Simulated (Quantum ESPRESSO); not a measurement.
# MoPt (P-6m2) in Quantum ESPRESSO: settings compared, part 4 of 4

Quantum ESPRESSO 7.5. Earlier steps stand in the parts before.

### 5 Phonons, PBE, target pressure 5 GPa, at which the enthalpy is minimised

pw.in

```
&CONTROL
  calculation = 'scf'
  prefix = 'pwscf'
  outdir = './tmp'
  pseudo_dir = './pseudo'
  tprnfor = .true.
  tstress = .true.
  disk_io = 'low'
/
&SYSTEM
  ibrav = 0
  nat = 2
  ntyp = 2
  ecutwfc = 45
  ecutrho = 360
  nbnd = 22
  occupations = 'smearing'
  smearing = 'mv'
  degauss = 0.01469973
/
&ELECTRONS
  conv_thr = 4d-10
  electron_maxstep = 120
  mixing_beta = 0.5
/
ATOMIC_SPECIES
Pt   195.0840 pt_pbe_v1.4.uspp.F.UPF
Mo    95.9500 mo_pbe_v1.uspp.F.UPF
CELL_PARAMETERS angstrom
   2.8214747274    0.0000000000    0.0000000000
  -1.4107373637    2.4434687900    0.0000000000
   0.0000000000    0.0000000000    4.5270880000
ATOMIC_POSITIONS crystal
Pt     0.3333333333    0.6666666667    0.5000000000
Mo     0.6666666667    0.3333333333    0.0000000000
K_POINTS automatic
9 9 5 0 0 0
```

relax.in

```
&CONTROL
  calculation = 'vc-relax'
  prefix = 'pwscf'
  outdir = './tmp'
  pseudo_dir = './pseudo'
  tprnfor = .true.
  tstress = .true.
  disk_io = 'low'
  nstep = 40
  forc_conv_thr = 0.0001
  etot_conv_thr = 1d-06
/
&SYSTEM
  ibrav = 0
  nat = 2
  ntyp = 2
  ecutwfc = 45
  ecutrho = 360
  nbnd = 22
  occupations = 'smearing'
  smearing = 'mv'
  degauss = 0.01469973
/
&ELECTRONS
  conv_thr = 4d-10
  electron_maxstep = 120
  mixing_beta = 0.5
/
&IONS
  ion_dynamics = 'bfgs'
/
&CELL
  cell_dynamics = 'bfgs'
  press = 50
  press_conv_thr = 0.2
/
ATOMIC_SPECIES
Pt   195.0840 pt_pbe_v1.4.uspp.F.UPF
Mo    95.9500 mo_pbe_v1.uspp.F.UPF
CELL_PARAMETERS angstrom
   2.8214747274    0.0000000000    0.0000000000
  -1.4107373637    2.4434687900    0.0000000000
   0.0000000000    0.0000000000    4.5270880000
ATOMIC_POSITIONS crystal
Pt     0.3333333333    0.6666666667    0.5000000000
Mo     0.6666666667    0.3333333333    0.0000000000
K_POINTS automatic
9 9 5 0 0 0
```

scf2.in

```
&CONTROL
  calculation = 'scf'
  prefix = 'pwscf'
  outdir = './tmp'
  pseudo_dir = './pseudo'
  tprnfor = .true.
  tstress = .true.
  disk_io = 'low'
/
&SYSTEM
  ibrav = 0
  nat = 2
  ntyp = 2
  ecutwfc = 45
  ecutrho = 360
  nbnd = 22
  occupations = 'smearing'
  smearing = 'mv'
  degauss = 0.01469973
/
&ELECTRONS
  conv_thr = 1d-13
  electron_maxstep = 120
  mixing_beta = 0.5
  startingpot = 'file'
  startingwfc = 'file'
/
ATOMIC_SPECIES
Pt   195.0840 pt_pbe_v1.4.uspp.F.UPF
Mo    95.9500 mo_pbe_v1.uspp.F.UPF
CELL_PARAMETERS angstrom
   2.7939485539    0.0000000000    0.0000000000
  -1.3969742769    2.4196304245    0.0000000000
   0.0000000000    0.0000000000    4.4886068597
ATOMIC_POSITIONS crystal
Pt     0.3333333333    0.6666666667    0.5000000000
Mo     0.6666666667    0.3333333333    0.0000000000
K_POINTS automatic
9 9 5 0 0 0
```

ph.in

```
phonons of MoPt
&INPUTPH
  prefix = 'pwscf'
  outdir = './tmp'
  tr2_ph = 1d-16
  fildyn = 'dyn'
  niter_ph = 60
  alpha_mix(1) = 0.4
/
0.0000000000 0.0000000000 0.0000000000
```

dynmat.in

```
&INPUT
  fildyn = 'dyn'
  asr = 'crystal'
  filout = 'dynmat.disp'
  fileig = 'dynmat.eig'
/
```

Potentials or basis: GBRV 1.5 PBE.

The run is started by

```
> OMP_NUM_THREADS=1 pw.x -in pw.in > pw.out
> OMP_NUM_THREADS=1 pw.x -in relax.in > relax.out
> OMP_NUM_THREADS=1 pw.x -in scf2.in > scf2.out
> OMP_NUM_THREADS=1 ph.x -in ph.in > ph.out
> OMP_NUM_THREADS=1 dynmat.x -in dynmat.in > dynmat.out
```

pw.out:

```text
This program is part of the open-source Quantum ESPRESSO suite
     for quantum simulation of materials; please cite
[... 9 lines left out ...]
     --------------------
     sticks:   dense  smooth     PW     G-vecs:    dense   smooth      PW
     Sum         703     361    109                24237     8593    1545

     Using Slab Decomposition

     bravais-lattice index     =            0
     lattice parameter (alat)  =       5.3318  a.u.
     unit-cell volume          =     210.6195 (a.u.)^3
     number of atoms/cell      =            2
     number of atomic types    =            2
     number of electrons       =        30.00
     number of Kohn-Sham states=           22
     kinetic-energy cutoff     =      45.0000  Ry
     charge density cutoff     =     360.0000  Ry
     scf convergence threshold =      4.0E-10
     mixing beta               =       0.5000
     number of iterations used =            8  plain     mixing
     Exchange-correlation= SLA  PW   PBE  PBE
                           (   1   4   3   4   0   0   0)

     celldm(1)=   5.331815  celldm(2)=   0.000000  celldm(3)=   0.000000
     celldm(4)=   0.000000  celldm(5)=   0.000000  celldm(6)=   0.000000

     crystal axes: (cart. coord. in units of alat)
               a(1) = (   1.000000   0.000000   0.000000 )
               a(2) = (  -0.500000   0.866025   0.000000 )
               a(3) = (   0.000000   0.000000   1.604511 )

     reciprocal axes: (cart. coord. in units 2 pi/alat)
               b(1) = (  1.000000  0.577350 -0.000000 )
               b(2) = (  0.000000  1.154701  0.000000 )
               b(3) = (  0.000000 -0.000000  0.623243 )

     PseudoPot. # 1 for Pt read from file:
     pt_pbe_v1.4.uspp.F.UPF
     Pseudo is Ultrasoft + core correction, Zval = 16.0
     Generated by new atomic code, or converted to UPF format
     Using radial grid of  985 points,  6 beta functions with:
                l(1) =   0
                l(2) =   0
                l(3) =   1
                l(4) =   1
                l(5) =   2
                l(6) =   2
     Q(r) pseudized with  8 coefficients,  rinner =    1.300   1.300   1.300
                                                       1.300   1.300

     PseudoPot. # 2 for Mo read from file:
     mo_pbe_v1.uspp.F.UPF
     Pseudo is Ultrasoft + core correction, Zval = 14.0
     Generated by new atomic code, or converted to UPF format
     Using radial grid of  889 points,  6 beta functions with:
                l(1) =   0
                l(2) =   0
                l(3) =   1
                l(4) =   1
                l(5) =   2
                l(6) =   2
     Q(r) pseudized with  6 coefficients,  rinner =    1.000   1.000   1.000
                                                       1.000   1.000

     atomic species   valence    mass     pseudopotential
     Pt               16.00   195.08400     Pt( 1.00)
     Mo               14.00    95.95000     Mo( 1.00)

     12 Sym. Ops. (no inversion) found

   Cartesian axes

     site n.     atom                  positions (alat units)
         1        Pt     tau(   1) = (  -0.0000000   0.5773503   0.8022556  )
         2        Mo     tau(   2) = (   0.5000000   0.2886751   0.0000000  )

     number of k points=    36  Marzari-Vanderbilt smearing, width (Ry)=  0.0147
                       cart. coord. in units 2pi/alat
        k(    1) = (   0.0000000   0.0000000   0.0000000), wk =   0.0049383
        k(    2) = (   0.0000000   0.0000000   0.1246485), wk =   0.0098765
        k(    3) = (   0.0000000   0.0000000   0.2492971), wk =   0.0098765
        k(    4) = (   0.0000000   0.1283001   0.0000000), wk =   0.0296296
        k(    5) = (   0.0000000   0.1283001   0.1246485), wk =   0.0592593
        k(    6) = (   0.0000000   0.1283001   0.2492971), wk =   0.0592593
[... 28 lines left out ...]
        k(   35) = (   0.3333333   0.5773503   0.1246485), wk =   0.0197531
        k(   36) = (   0.3333333   0.5773503   0.2492971), wk =   0.0197531

     Dense  grid:    24237 G-vectors     FFT dimensions: (  36,  36,  54)

     Smooth grid:     8593 G-vectors     FFT dimensions: (  24,  24,  40)

     Check: negative core charge=   -0.000001

     Initial potential from superposition of free atoms

     starting charge      29.4989, renormalised to      30.0000

     negative rho (up, down):  1.831E-01 0.000E+00
     Starting wfcs are   25 randomized atomic wfcs

     Self-consistent Calculation

     iteration #  1     ecut=    45.00 Ry     beta= 0.50
     Davidson diagonalization with overlap
     ethr =  1.00E-02,  avg # of iterations =  4.2

     negative rho (up, down):  1.677E-01 0.000E+00

     total energy              =    -347.80615594 Ry
     estimated scf accuracy    <       4.00899548 Ry

     iteration #  2     ecut=    45.00 Ry     beta= 0.50
     Davidson diagonalization with overlap
     ethr =  1.00E-02,  avg # of iterations =  2.3

     negative rho (up, down):  1.717E-01 0.000E+00

     total energy              =    -348.99923297 Ry
     estimated scf accuracy    <      12.96559396 Ry

     iteration #  3     ecut=    45.00 Ry     beta= 0.50
     Davidson diagonalization with overlap
     ethr =  1.00E-02,  avg # of iterations =  2.0

     negative rho (up, down):  1.734E-01 0.000E+00

     total energy              =    -349.91871097 Ry
     estimated scf accuracy    <       0.80472170 Ry

     iteration #  4     ecut=    45.00 Ry     beta= 0.50
     Davidson diagonalization with overlap
     ethr =  2.68E-03,  avg # of iterations =  1.8
[... 64 lines left out ...]
     negative rho (up, down):  1.729E-01 0.000E+00

     total energy              =    -350.05893475 Ry
     estimated scf accuracy    <       0.00000016 Ry

     iteration # 12     ecut=    45.00 Ry     beta= 0.50
     Davidson diagonalization with overlap
     ethr =  5.22E-10,  avg # of iterations =  1.0

     negative rho (up, down):  1.729E-01 0.000E+00

     total energy              =    -350.05893477 Ry
     estimated scf accuracy    <          1.7E-09 Ry

     iteration # 13     ecut=    45.00 Ry     beta= 0.50
     Davidson diagonalization with overlap
     ethr =  5.60E-12,  avg # of iterations =  2.2

     negative rho (up, down):  1.729E-01 0.000E+00

     End of self-consistent calculation

          k = 0.0000 0.0000 0.0000 (  1087 PWs)   bands (ev):

   -39.4949 -31.7018 -31.3422 -31.3422 -13.6660 -12.9483 -12.9483  12.4896
    15.3799  17.9586  17.9586  19.2492  19.3295  19.3295  21.0150  21.0150
    21.9996  23.7825  23.7825  30.0363  35.1443  37.2562

          k = 0.0000 0.0000 0.1246 (  1092 PWs)   bands (ev):

   -39.4958 -31.6990 -31.3422 -31.3422 -13.6773 -12.9485 -12.9485  12.8317
    15.5352  17.9009  17.9009  18.9222  19.2417  19.2417  20.9281  21.2431
    21.2431  23.7936  23.7936  31.7022  34.6518  37.0590

          k = 0.0000 0.0000 0.2493 (  1050 PWs)   bands (ev):

   -39.4970 -31.6944 -31.3421 -31.3421 -13.6953 -12.9486 -12.9486  13.5183
    15.9878  17.8308  17.8308  17.8555  19.0774  19.0774  19.7723  21.6863
    21.6863  23.7267  23.7267  34.1716  34.8121  36.4069

          k = 0.0000 0.1283 0.0000 (  1078 PWs)   bands (ev):

   -39.4774 -31.6971 -31.3770 -31.3509 -13.6501 -13.0719 -12.9763  12.9211
    15.6703  17.6740  18.2635  18.7889  19.1721  19.5213  20.7866  21.1935
    21.3961  23.8321  25.2509  29.9786  35.9105  37.7633

          k = 0.0000 0.1283 0.1246 (  1078 PWs)   bands (ev):

   -39.4782 -31.6946 -31.3771 -31.3508 -13.6598 -13.0716 -12.9765  13.2482
    15.8283  17.6532  18.1957  18.5597  19.0623  19.1738  20.7895  21.1751
    21.5557  23.7905  24.4909  31.7500  35.4145  37.5779
[... 165 lines left out ...]
   -39.3329 -31.6593 -31.5927 -31.4854 -13.7987 -13.5129 -13.4313  15.9725
    16.3490  16.8638  17.5989  18.2330  19.4389  20.9459  21.3683  22.2706
    23.7987  26.1185  28.0970  29.8028  32.2206  32.9198

          k = 0.3333 0.5774 0.0000 (  1056 PWs)   bands (ev):

   -39.3243 -31.6564 -31.5492 -31.5487 -13.6629 -13.6489 -13.5101  16.0161
    16.8146  17.1374  17.4163  17.5880  19.7656  21.0075  22.2279  23.0526
    23.0915  25.8757  27.7142  28.2548  34.7699  35.5534

          k = 0.3333 0.5774 0.1246 (  1068 PWs)   bands (ev):

   -39.3241 -31.6568 -31.5500 -31.5486 -13.6593 -13.6502 -13.5074  16.2633
    16.7085  16.9489  17.4207  17.6126  19.8604  20.9106  22.1329  22.2603
    23.3181  26.5683  28.1804  28.6935  33.3266  33.6993

          k = 0.3333 0.5774 0.2493 (  1071 PWs)   bands (ev):

   -39.3237 -31.6574 -31.5513 -31.5485 -13.6535 -13.6522 -13.5029  16.5481
    16.6733  16.8449  17.3263  17.6535  20.0421  20.6401  21.2513  21.9231
    23.7621  28.0452  28.3396  30.2391  30.8999  32.4750

     the Fermi energy is    21.5986 ev

!    total energy              =    -350.05893477 Ry
     estimated scf accuracy    <          3.2E-11 Ry
     smearing contrib. (-TS)   =       0.00049329 Ry
     internal energy E=F+TS    =    -350.05942806 Ry

     The total energy is F=E-TS. E is the sum of the following terms:
     one-electron contribution =     -41.71628591 Ry
     hartree contribution      =      43.58074550 Ry
     xc contribution           =     -76.23637504 Ry
     ewald contribution        =    -275.68751261 Ry

     convergence has been achieved in  13 iterations

     negative rho (up, down):  1.729E-01 0.000E+00

     Forces acting on atoms (cartesian axes, Ry/au):

     atom    1 type  1   force =     0.00000000    0.00000000    0.00000000
     atom    2 type  2   force =     0.00000000    0.00000000    0.00000000

     Total force =     0.000000     Total SCF correction =     0.000000

     Computing stress (Cartesian axis) and pressure

     negative rho (up, down):  1.729E-01 0.000E+00
          total   stress  (Ry/bohr**3)                   (kbar)     P=      -27.35
  -0.00018072  -0.00000000   0.00000000          -26.58       -0.00        0.00
   0.00000000  -0.00018072  -0.00000000            0.00      -26.58       -0.00
   0.00000000  -0.00000000  -0.00019640            0.00       -0.00      -28.89

=------------------------------------------------------------------------------=
   JOB DONE.
=------------------------------------------------------------------------------=
```

Run time: 5.4 min. Hardware: 1 thread of Arm Neoverse V2, shared host; peak memory 0.14 GiB.

What came out:

- Free energy: -4762.7860 eV
- Relaxed volume: 15.17 Å³/atom
- Relaxed cell: a = 2.794 Å, b = 2.794 Å, c = 4.489 Å, α = 90.00°, β = 90.00°, γ = 120.00°
- Space group after relaxing (to 0.05 Å): P-6m2 (No. 187)
- Pressure after relaxing: 4.9 GPa
- Band gap on the k mesh: none (metal or under the smearing width)
- Highest phonon frequency at Γ: 217 cm⁻¹

Step by step:
```
step  energy change (eV)  largest force (eV/Å)  pressure (GPa)  volume (Å³)
   1              0.0000                0.0000           -2.74        31.21
   2              0.0203                0.0000            8.52        30.00
   3              0.0050                0.0000            4.82        30.36
   4              0.0055                0.0000            4.99        30.35
   5              0.0056                0.0000            5.01        30.34
   6              0.0056                0.0000            5.00        30.34
```

Final structure:
```
Pt Mo
1.0
     2.79395    0.00000    0.00000
    -1.39697    2.41963    0.00000
     0.00000    0.00000    4.48861
Pt Mo
1 1
Direct
  0.33333 0.66667 0.50000
  0.66667 0.33333 0.00000
```

Phonon frequencies in cm⁻¹ (negative: imaginary):
```
              q point          frequencies
(0.000, 0.000, 0.000)  -3 -3 1 155 155 217
```

Optical modes at Γ, degenerate ones joined:
| cm⁻¹ | components | symmetry | active in |
| --- | --- | --- | --- |
| 155 | 2 | E' | IR and Raman |
| 217 | 1 | A''2 | IR |

Caveat: the mesh is thin for the phonons of a metal; the cell is more than 3 GPa from zero pressure, which shifts response properties. Spin-orbit coupling is left out, which matters for the levels of Pt.

### 6 Summary

```tsv
level	potentials or basis	cell	k mesh	smearing	gap on the mesh (eV)	pressure (GPa)
PBEsol	GBRV 1.5 PBEsol	relaxed	11 × 11 × 6	gaussian 0.136 eV	none	-0.1
PBE	GBRV 1.5 PBE	relaxed	11 × 11 × 6	cold 0.2 eV	none	0.0
PBE	GBRV 1.5 PBE	relaxed	9 × 9 × 5	cold 0.2 eV	none	0.0
PBE	GBRV 1.5 PBE	relaxed to 5 GPa	9 × 9 × 5	cold 0.2 eV	none	4.9
```

Alike in all rows: task phonons; no spin polarisation; cutoff (eV) 612.

Caveats: the mesh is thin for the phonons of a metal; the cell is more than 3 GPa from zero pressure, which shifts response properties (some runs).

Absolute energies hang on the potentials; compare differences alone.
